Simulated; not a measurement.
**Cs2LiInCl6: relaxation and properties**

This session takes Cs2LiInCl6 and sets out to relax cell and atoms, compute bands, density of states and charges, get the carriers' masses and compare with the cell as listed.

Method: DFT PBE, scalar-relativistic, plane waves, PAW.

### Step 1. Starting point

The structure is cubic, space group Fm-3m (No. 225). Conventional cell: a = 10.494 Å, b = 10.494 Å, c = 10.494 Å, α = 90.00°, β = 90.00°, γ = 90.00°. Around Cs (site symmetry -43m) lie 12 Cl at 3.71 Å. Li (site symmetry m-3m) has 6 Cl at 2.68 Å as nearest neighbours. In (site symmetry m-3m) is surrounded by 6 Cl at 2.56 Å. Around Cl (site symmetry 4mm) lie 1 In at 2.56 Å and 1 Li at 2.68 Å and 4 Cs at 3.71 Å.

Structure file:

```cif
data_structure
_symmetry_space_group_name_H-M 'Fm-3m'
_symmetry_Int_Tables_number 225
_cell_length_a 10.4935
_cell_length_b 10.4935
_cell_length_c 10.4935
_cell_angle_alpha 90.000
_cell_angle_beta 90.000
_cell_angle_gamma 90.000
_cell_volume 1155.49
loop_
_atom_site_label
_atom_site_type_symbol
_atom_site_symmetry_multiplicity
_atom_site_Wyckoff_symbol
_atom_site_fract_x
_atom_site_fract_y
_atom_site_fract_z
_atom_site_occupancy
Cs1 Cs 8 c 0.25000 0.25000 0.75000 1
Li1 Li 4 b 0.50000 0.00000 0.00000 1
In1 In 4 a 0.00000 0.00000 0.00000 1
Cl1 Cl 24 e 0.24439 0.00000 0.00000 1
```

Source of the structure: the Materials Project (structure only).

### Step 2. Quick check of gap, pressure and forces

input.yaml reads:

```yaml
crystal:
  lattice:
    - [0.0, 5.246774, 5.246774]
    - [5.246774, 0.0, 5.246774]
    - [5.246774, 5.246774, 0.0]
  atoms:
    - { symbol: Cs, position: [0.75, 0.75, 0.75] }
    - { symbol: Cs, position: [0.25, 0.25, 0.25] }
    - { symbol: Li, position: [0.5, 0.5, 0.5] }
    - { symbol: In, position: [0.0, 0.0, 0.0] }
    - { symbol: Cl, position: [0.755606, 0.244394, 0.244394] }
    - { symbol: Cl, position: [0.244394, 0.244394, 0.755606] }
    - { symbol: Cl, position: [0.244394, 0.755606, 0.755606] }
    - { symbol: Cl, position: [0.244394, 0.755606, 0.244394] }
    - { symbol: Cl, position: [0.755606, 0.244394, 0.755606] }
    - { symbol: Cl, position: [0.755606, 0.755606, 0.244394] }
basis:
  ecutwfc: 420
kpoints:
  mp_grid: { grid: [4, 4, 4] }
hamiltonian:
  xc: pbe
scf:
  occupations: { method: gaussian, width: 0.1 }
output:
  forces: true
  stress: true
  eigenvalues: true
```

On the command line:

```
dft run input.yaml --threads 2 --pin off --max-ram 5120MiB --backend cpu --events-out ev --progress --plain --runs-dir out
```

What it wrote, cut to the lines that bear on the results:

```text
Warning: RAYON_NUM_THREADS=2 ignored (pool sized by the plan → 2); use --threads N
[...]
Pseudopotentials: kind: paw
Pseudopotential: Cs, paw, valence charge 9, recommended cutoff 420 eV (normal), Cs.paw
Pseudopotential: Li, paw, valence charge 3, recommended cutoff 420 eV (normal), Li.paw
Pseudopotential: In, paw, valence charge 13, recommended cutoff 420 eV (normal), In.paw
Pseudopotential: Cl, paw, valence charge 7, recommended cutoff 420 eV (normal), Cl.paw
Functional definition: PBE
[...]
Crystal: 10 atoms, lattice volume = 288.873 Å³
Basis set: ecut = 420 eV, 5673 PW (Γ), exchange–correlation on 100×100×100 points (8 copies of the dense FFT grid, shifted against one another)
[...]
E sigma→0 (E₀):  -23637.609949 eV
Fermi energy:    3.642548 eV
[...]
--- Forces (eV/Å), atoms counted from 1 ---
  atom   1  Cs     0.00000000    -0.00000000     0.00000000
  atom   2  Cs    -0.00000000     0.00000000    -0.00000000
  atom   3  Li     0.00000000    -0.00000000     0.00000000
  atom   4  In    -0.00000000     0.00000000     0.00000000
  atom   5  Cl     0.00037650    -0.00000000    -0.00000000
  atom   6  Cl    -0.00000000     0.00000000     0.00037650
  atom   7  Cl    -0.00037650    -0.00000000    -0.00000000
  atom   8  Cl     0.00000000     0.00037650     0.00000000
[...]
--- Stress (GPa, compression-positive) ---
       -0.007679       0.000000       0.000000
        0.000000      -0.007679       0.000000
        0.000000       0.000000      -0.007679
  P = ⅓ Tr σ = -0.0077 GPa (-0.077 kbar)
--- Band table (eV; the first three rows and the last of 8) ---
[...]
```

Run time: 7.1 s. Hardware: 2 threads of AMD EPYC (Zen 3), shared host; peak memory 0.63 GiB.

From the probe: pressure 0.0 GPa, largest force 0.00 eV/Å, gap on this mesh 2.75 eV.

### Step 3. Full relaxation

input.yaml, as its differences from that of step 2:

```diff
@@ -23,3 +23,3 @@
 scf:
-  occupations: { method: gaussian, width: 0.1 }
+  occupations: { method: gaussian, width: 0.02 }
 output:
@@ -28 +28,10 @@
   eigenvalues: true
+  write_density: true
+  write_potential: true
+  elf: true
+  volumetric_format: npy
+relax:
+  adjacent_minimum: "off"
+  f_tol: 0.005
+  max_steps: 80
+  cell: { stress_tol: 0.05 }
```

On the command line:

```
dft run input.yaml --threads 2 --pin off --max-ram 5120MiB --backend cpu --events-out ev --progress --plain --runs-dir out
```

What it wrote:

```text
Warning: RAYON_NUM_THREADS=2 ignored (pool sized by the plan → 2); use --threads N
Engine: dft, x86_64-unknown-linux-gnu
[... 6 set-up lines as earlier in the session ...]
  parameter kappa = 0.804
  parameter beta = 0.06672455060314922
  exchange = pbe_x(kappa = kappa, mu = beta*pi^2/3)
  correlation = pbe_c(beta = beta)
Crystal: 10 atoms, lattice volume = 288.873 Å³
Basis set: ecut = 420 eV, 5673 PW (Γ), exchange–correlation on 100×100×100 points (8 copies of the dense FFT grid, shifted against one another)
Bands: 48, of which v1, the nominal top of the filled ones, is band 38 counted from 1 (37 counted from 0)
Symmetry: 48 space group operations
Space group: Fm-3m (ITA 225), of the structure as read, at distance tolerance 6.6e-5 Å
k-points: 8 of 64
Non-local potential: Cs, projectors of the file, l = 0: 3, l = 1: 2, l = 2: 2, l = 3: 2
Non-local potential: Li, projectors of the file, l = 0: 3, l = 1: 2, l = 2: 1
Non-local potential: In, projectors of the file, l = 0: 2, l = 1: 2, l = 2: 2, l = 3: 2
Non-local potential: Cl, projectors of the file, l = 0: 2, l = 1: 2, l = 2: 2
PAW form: soft (Blöchl's): semilocal exchange-correlation on the pseudo side does not see the compensation charge
PAW one-centre angular grid: Cs, 194 points (default); XC on 64 Gauss nodes
PAW one-centre angular grid: Li, 110 points (default); XC on 64 Gauss nodes
PAW one-centre angular grid: In, 590 points (default); XC on 64 Gauss nodes
PAW one-centre angular grid: Cl, 110 points (default); XC on 64 Gauss nodes
Initial density: superposition of atomic densities (neutral atoms: chi_scale 0, normalization atom), corrected by the library's trained network
Initial wavefunctions: pseudopotential atomic-orbital guess
Functional: x = pbe(κ = 0.804, μ = 0.2195149727645171), c = pbe(β = 0.06672455060314922)
SCF iter   1: F=—  HF=-23637.611365 eV  |F-HF|=—  |Δ(HF+E_count)|=         —  Δρ=3.53e-4  dr2=2.64e-4  ethr=1.77e-3  ⟨swp⟩=10.9  Hψ=2070  notcnv=0  defer=2
preconditioner: auto → Resta (q_TF=auto, 2.184 Å⁻¹)  ε∞=2.9  [insulator: Δε(μ)=2.743 eV  Ē_g=13.520 eV  σ=0.020 eV  W_gap=1.00  n_scr=58 (ndim 8)  ℏωp=18.8 eV  f_vac=0.023  D(μ)=0.00/eV (n_scr^D=0)  ε∞_Penn≈2.9]
SCF iter   2: F=—  HF=-23637.609992 eV  |F-HF|=—  |Δ(HF+E_count)|=   1.37e-3  Δρ=2.16e-4  dr2=1.07e-4  ethr=3.48e-7  ⟨swp⟩=3.1  Hψ=1076  notcnv=0  defer=22
SCF iter   3: F=—  HF=-23637.610003 eV  |F-HF|=—  |Δ(HF+E_count)|=   1.12e-5  Δρ=7.37e-5  dr2=1.28e-5  ethr=1.40e-7  ⟨swp⟩=2.0  Hψ=629  notcnv=0  defer=22
SCF iter   4: F=—  HF=-23637.609948 eV  |F-HF|=—  |Δ(HF+E_count)|=   5.52e-5  Δρ=1.80e-5  dr2=1.13e-6  ethr=1.69e-8  ⟨swp⟩=2.1  Hψ=655  notcnv=0  defer=22
SCF iter   5: F=—  HF=-23637.609949 eV  |F-HF|=—  |Δ(HF+E_count)|=   1.12e-6  Δρ=5.12e-6  dr2=1.19e-7  ethr=1.49e-9  ⟨swp⟩=2.0  Hψ=593  notcnv=0  defer=22
SCF iter   6: F=-23637.609949 eV  HF=-23637.609949 eV  |F-HF|=9.59e-9  |Δ(HF+E_count)|=   1.20e-8  Δρ=1.77e-6  dr2=1.33e-8  ethr=1.32e-10  ⟨swp⟩=16.9  Hψ=2892  notcnv=0
SCF 1 converged in 6 iterations: F = -23637.609949 eV  dr2 = 1.33e-8
relax step   1: F+E_penalty+E_count = -23637.60994895 eV  Δ(F+E_penalty+E_count) = +0.000e0 eV  max|allowed force component| = 3.764e-4 eV/Å  Δτ_max = 0.0000 Å  P = -0.008 GPa  Ω = 288.873 Å³  (6 SCF iters, dr2 threshold 1.00e-7 eV, accepted)
Initial density: handed on by an earlier stage of this run
Initial wavefunctions: pseudopotential atomic-orbital guess (no wavefunctions were taken with the density)
iter 1 solved again at ethr=7.11e-8 eV; its pass at ethr=3.10e-3 eV (dr2=5.40e-5 eV) is discarded
SCF iter   1: F=—  HF=-23637.610016 eV  |F-HF|=—  |Δ(HF+E_count)|=         —  Δρ=2.22e-6  dr2=1.70e-8  ethr=7.11e-8  ⟨swp⟩=4.6  Hψ=3464  notcnv=0
preconditioner: auto → Resta (q_TF=auto, 2.184 Å⁻¹)  ε∞=2.9  [insulator: Δε(μ)=2.748 eV  Ē_g=13.519 eV  σ=0.020 eV  W_gap=1.00  n_scr=58 (ndim 8)  ℏωp=18.8 eV  f_vac=0.022  D(μ)=0.00/eV (n_scr^D=0)  ε∞_Penn≈2.9]
SCF iter   2: F=—  HF=-23637.609949 eV  |F-HF|=—  |Δ(HF+E_count)|=   6.74e-5  Δρ=8.21e-7  dr2=3.42e-9  ethr=2.24e-11  ⟨swp⟩=3.0  Hψ=859  notcnv=0
SCF iter   3: F=—  HF=-23637.609949 eV  |F-HF|=—  |Δ(HF+E_count)|=  5.28e-10  Δρ=4.39e-7  dr2=6.27e-10  ethr=4.50e-12  ⟨swp⟩=2.2  Hψ=652  notcnv=0
SCF iter   4: F=-23637.609949 eV  HF=-23637.609949 eV  |F-HF|=6.18e-11  |Δ(HF+E_count)|=  5.89e-10  Δρ=1.38e-7  dr2=7.44e-11  ethr=1.00e-12  ⟨swp⟩=7.8  Hψ=2134  notcnv=0
SCF 2 converged in 4 iterations: F = -23637.609949 eV  dr2 = 7.44e-11
relax step   2: F+E_penalty+E_count = -23637.60994896 eV  Δ(F+E_penalty+E_count) = -7.360e-9 eV  max|allowed force component| = 3.714e-4 eV/Å  Δτ_max = 0.0000 Å  P = -0.008 GPa  Ω = 288.873 Å³  stress off target by 7.68e-3 GPa  SCF on the basis re-selected at this cell (its energy is not comparable with the rows above)  (4 SCF iters)
basis re-selected at this cell: Δ(F+E_penalty+E_count) = -7.360e-9 eV, ΔP = -0.000 GPa vs the last step (what re-selecting the basis moved, of the pressure what is left beyond the Pulay correction that the steps carried, after the strain that the cell walked since its last selection, with what the two solves' SCF thresholds leave and, on support functions, any second-order correction that the steps lacked; it is no measure of the basis error at this ecutwfc). This SCF's stress stands 7.68e-3 GPa from its target on what of the cell is left free (relax.cell.stress_tol is 5.00e-2 GPa) and its largest allowed force component is 3.71e-4 eV/Å (relax.f_tol is 5.00e-3 eV/Å): within both
SCF converged after 4 iterations
Free energy (F): -23637.609949 eV
Harris-Foulkes:  -23637.609949 eV  (|F-HF|=6.18e-11)
Internal energy: -23637.609949 eV  (E = F + TS)
E sigma→0 (E₀):  -23637.609949 eV
Fermi energy:    3.640283 eV
--- Per-component energies (eV) ---
  E_band       = -385.613807
  E_kinetic    = 1516.948518
  E_local      = -3786.114385  (includes V_loc(G=0)·N_el)
  E_nonlocal   = 567.868218
  E_hartree    = 1380.000449
  E_xc         = -1217.205233
  E_vxc        = -1098.117627  (∫ρ·V_xc dr)
  E_paw        = -18270.027880  (= ΣΔE_a)
  E_vpaw       = -346.199818  (= ΣTr[D̂ρ^β])
  E_aug_tail   = 0.000575  (compensation charges beyond the density's cutoff)
  E_ewald      = -3829.080211
  E_smearing   = -0.000000  (= −TS)
  E_closure    = 0.000000  (closes the sum)
  Σ components = -23637.609949   (vs F -23637.609949, Δ=0.00e0)
--- Forces (eV/Å), atoms counted from 1 ---
  atom   1  Cs     0.00000000    -0.00000000     0.00000000
  atom   2  Cs    -0.00000000    -0.00000000     0.00000000
  atom   3  Li     0.00000000    -0.00000000    -0.00000000
  atom   4  In    -0.00000000     0.00000000     0.00000000
  atom   5  Cl     0.00037140     0.00000000     0.00000000
  atom   6  Cl    -0.00000000     0.00000000     0.00037140
  atom   7  Cl    -0.00037140    -0.00000000    -0.00000000
  atom   8  Cl    -0.00000000     0.00037140     0.00000000
  atom   9  Cl     0.00000000    -0.00037140    -0.00000000
  atom  10  Cl    -0.00000000     0.00000000    -0.00037140
  max |Σ_I F_I| component: 1.64e-18 eV/Å
--- Stress (GPa, compression-positive) ---
       -0.007681      -0.000000      -0.000000
       -0.000000      -0.007681       0.000000
       -0.000000       0.000000      -0.007681
  P = ⅓ Tr σ = -0.0077 GPa (-0.077 kbar)
--- Band table (eV; the first three rows and the last of 8) ---
  k-point 0: bands = ["-42.2249", "-16.4575", "-16.4390", "-11.3308", "-11.3308", "-11.0329", "-10.5804", "-10.5804", "-10.5804", "-10.5551", "-10.5551", "-10.5551", "-9.6326", "-9.6326", "-3.4735", "-3.4735", "-3.4735", "-3.3461", "-3.3461", "-3.3461", "-2.4940", "-0.2224", "-0.2224", "-0.2224", "1.0372", "1.0372", "1.0372", "1.6729", "1.6729", "1.6729", "1.7395", "1.7395", "1.9706", "1.9706", "1.9706", "2.2661", "2.2661", "2.2661", "5.0143", "8.3911", "8.3911", "8.3911", "8.4536", "8.7920", "8.7920", "9.8337", "9.8337", "9.8337"]
  k-point 1: bands = ["-42.2249", "-16.4542", "-16.4411", "-11.3409", "-11.3409", "-10.9965", "-10.6148", "-10.5803", "-10.5803", "-10.5801", "-10.5252", "-10.5252", "-9.6597", "-9.6597", "-3.4333", "-3.4333", "-3.3803", "-3.3398", "-3.3398", "-3.2892", "-2.3563", "-0.4100", "-0.0512", "-0.0512", "0.9163", "1.0700", "1.0700", "1.4886", "1.4886", "1.5366", "1.5366", "1.5476", "1.7478", "1.9563", "1.9563", "2.1404", "2.1404", "2.1755", "5.4100", "8.4613", "8.9713", "8.9883", "8.9883", "9.1832", "9.1832", "10.1549", "10.1936", "10.1936"]
  k-point 2: bands = ["-42.2249", "-16.4471", "-16.4470", "-11.3505", "-11.3505", "-10.9443", "-10.6898", "-10.5803", "-10.5803", "-10.5801", "-10.4941", "-10.4941", "-9.6884", "-9.6884", "-3.3636", "-3.3636", "-3.3628", "-3.3628", "-3.2583", "-3.2537", "-2.1950", "-0.6043", "0.2181", "0.2181", "0.8608", "1.0260", "1.0260", "1.0926", "1.2621", "1.2621", "1.3313", "1.3313", "1.8913", "1.9316", "1.9316", "2.0165", "2.0685", "2.0685", "5.7875", "8.4959", "9.6678", "9.7738", "9.7738", "9.8362", "9.8362", "9.9374", "10.4803", "10.4803"]
  k-point 7: bands = ["-42.2249", "-16.4466", "-16.4466", "-11.3744", "-11.3437", "-10.9126", "-10.5802", "-10.5801", "-10.5801", "-10.5700", "-10.5634", "-10.5634", "-9.7296", "-9.6676", "-3.3233", "-3.3233", "-3.3176", "-3.3137", "-3.2637", "-3.2608", "-2.0643", "-0.2215", "-0.0773", "-0.0773", "0.7831", "0.7831", "1.0733", "1.1558", "1.3470", "1.4503", "1.4503", "1.5738", "1.5738", "1.6031", "1.7417", "1.7970", "2.0231", "2.0231", "6.1809", "9.4912", "9.7964", "9.7964", "10.3438", "10.3438", "10.4438", "10.4438", "10.5431", "10.6091"]
--- Relaxed structure (1 steps of the walk, 1 accepted, 1 SCFs on fresh bases) ---
  F+E_penalty+E_count = -23637.60994896 eV   max|allowed force component| = 3.714e-4 eV/Å   (the final SCF, on the basis selected at the relaxed cell)
  cell:  # Å, volume = 288.8731 Å³
    - [0.0, 5.246774, 5.246774]
    - [5.246774, 0.0, 5.246774]
    - [5.246774, 5.246774, 0.0]
  atoms:
    - { symbol: Cs, position: [0.75, 0.75, 0.75] }
    - { symbol: Cs, position: [0.25, 0.25, 0.25] }
    - { symbol: Li, position: [0.5, 0.5, 0.5] }
    - { symbol: In, position: [0.0, 0.0, 0.0] }
    - { symbol: Cl, position: [0.755606, 0.244394, 0.244394] }
    - { symbol: Cl, position: [0.24439400000000003, 0.24439400000000003, 0.755606] }
    - { symbol: Cl, position: [0.244394, 0.755606, 0.755606] }
    - { symbol: Cl, position: [0.244394, 0.755606, 0.244394] }
    - { symbol: Cl, position: [0.755606, 0.244394, 0.755606] }
    - { symbol: Cl, position: [0.755606, 0.755606, 0.244394] }
```

Run time: 16 s. Hardware: 2 threads of AMD EPYC (Zen 3), shared host; peak memory 0.66 GiB.

The steps of the relaxation:

| step | energy from step 1 (eV/cell) | largest force component (eV/Å) | pressure (GPa) | volume (Å³) |
| --- | --- | --- | --- | --- |
| 1 | 0.0000 | 0.0004 | -0.01 | 288.87 |
| 2 | 0.0000 | 0.0004 | -0.01 | 288.87 |

Step 1 is the start. Step 2 repeats the geometry before it on a plane-wave basis chosen anew for that cell, so its energy need not be comparable with the rows above.

Lengths and angles in the start's conventional setting:

|  | before | after | change |
| --- | --- | --- | --- |
| a (Å) | 10.494 | 10.494 | 0.0 % |
| b (Å) | 10.494 | 10.494 | 0.0 % |
| c (Å) | 10.494 | 10.494 | 0.0 % |
| volume (Å³/atom) | 28.89 | 28.89 | 0.0 % |
| shortest distance (Å) | 2.565 | 2.565 | 0.0 % |
| space group (0.01 Å) | Fm-3m | Fm-3m | same |

The run keeps the 48 symmetry operations of the start, so it could not have lowered the symmetry.

The maps below are laid out on this run's own conventional cell (a, b, c = 10.494, 10.494, 10.494 Å).

Density in a lattice plane of the grid's cell (edges 10.49 and 10.49 Å, at 0.000 of the third edge), which holds Li and In and Cl.

Ten even steps from '0' (0.00 e/Å³) to '9' (13.23 e/Å³):
```
310001100000000000110001
000000000000000000000000
000000000000000000000000
110000000000100000000001
010000000001010000000001
100000000001110000000000
000000000000000000000000
000000000000000000000000
000000110001310001100000
710001010004940001010001
000000110001310001100000
000000000000000000000000
000000000000000000000000
100000000001110000000000
010000000001010000000001
110000000000100000000001
000000000000000000000000
000000000000000000000000
310001100000000000110001
940001010001710001010004
```
Columns run along the first of these edges and rows up along the second, over one cell in 24 and 20 even steps from the bottom left corner. Atoms in the plane (fractional): Li at (0.00, 0.50), Li at (0.50, 0.00), In at (0.00, 0.00), In at (0.50, 0.50), Cl at (0.24, 0.00), Cl at (0.74, 0.50), Cl at (0.00, 0.24), Cl at (0.50, 0.74), Cl at (0.26, 0.50), Cl at (0.76, 0.00), Cl at (0.00, 0.76), Cl at (0.50, 0.26).

ELF in the same plane.

Ten even steps from '0' (0.00) to '9' (1.00):
```
011388888401510488888311
111147874001110047874111
774002420047774002420047
688500000588888500000588
278710001787278710001787
888500000588688500000588
774002420047774002420047
110047874111111147874001
510488888311011388888401
980587258420002485278508
510488888311011388888401
110047874111111147874001
774002420047774002420047
888500000588688500000588
278710001787278710001787
688500000588888500000588
774002420047774002420047
111147874001110047874111
011388888401510488888311
002485278508980587258420
```
Columns run along the first of these edges and rows up along the second, over one cell in 24 and 20 even steps from the bottom left corner. Atoms in the plane (fractional): Li at (0.00, 0.50), Li at (0.50, 0.00), In at (0.00, 0.00), In at (0.50, 0.50), Cl at (0.24, 0.00), Cl at (0.74, 0.50), Cl at (0.00, 0.24), Cl at (0.50, 0.74), Cl at (0.26, 0.50), Cl at (0.76, 0.00), Cl at (0.00, 0.76), Cl at (0.50, 0.26).

Both are smooth fields of the valence electrons: close to the nuclei they are not physical.

Outside the cores ELF peaks at 0.89 in the shell around Cl, 0.8 Å from Cl.

[end of part 1 of 3]
